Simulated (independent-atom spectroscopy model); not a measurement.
Line intensities are computed for a thin foil, without absorption or detector efficiency. Only a fixed set of main lines is modelled (Kα, Kβ; from Sc Lℓ, Lη, Lα, Lβ1-4,6,15, Lγ1-3; from Gd Mα and Mβ, which are rough), and Siegbahn partners within 80 eV are merged at their weighted mean. Lines under 0.5 % are left out. Conditions: 200 keV beam, spectrum up to 40 keV.

Problem. Every element of the compound shows at least one peak. Which elements are present, and in what ratio?

```tsv
energy (keV)	relative intensity
0.957	5.2
0.984	2.2
1.098	100.0
1.125	45.5
1.193	5.6
4.289	0.64
4.838	16.4
5.263	7.2
5.276	1.1
5.363	1.7
5.613	2.7
6.054	1.2
6.335	0.65
9.243	92.1
10.263	12.9
34.279	1.0
34.720	1.9
```

In this model the signal per atom, relative to the largest, is 1.00 for the peak at 1.098, 0.983 for the peak at 4.838.

Solution. CeGa₆. Assignments: 0.957 Ga Lℓ, 0.984 Ga Lη, 1.098 Ga Lα1,2, 1.125 Ga Lβ1, 1.193 Ga Lβ3,4, 4.289 Ce Lℓ, 4.838 Ce Lα1,2, 5.263 Ce Lβ1, 5.276 Ce Lβ4, 5.363 Ce Lβ3, 5.613 Ce Lβ2,15, 6.054 Ce Lγ1, 6.335 Ce Lγ2,3, 9.243 Ga Kα1,2, 10.263 Ga Kβ1,3, 34.279 Ce Kα2, 34.720 Ce Kα1. Intensity over signal per atom gives Ga 100.0/1.00 ≈ 100, Ce 16.4/0.983 ≈ 17, in the ratio 6 : 1.
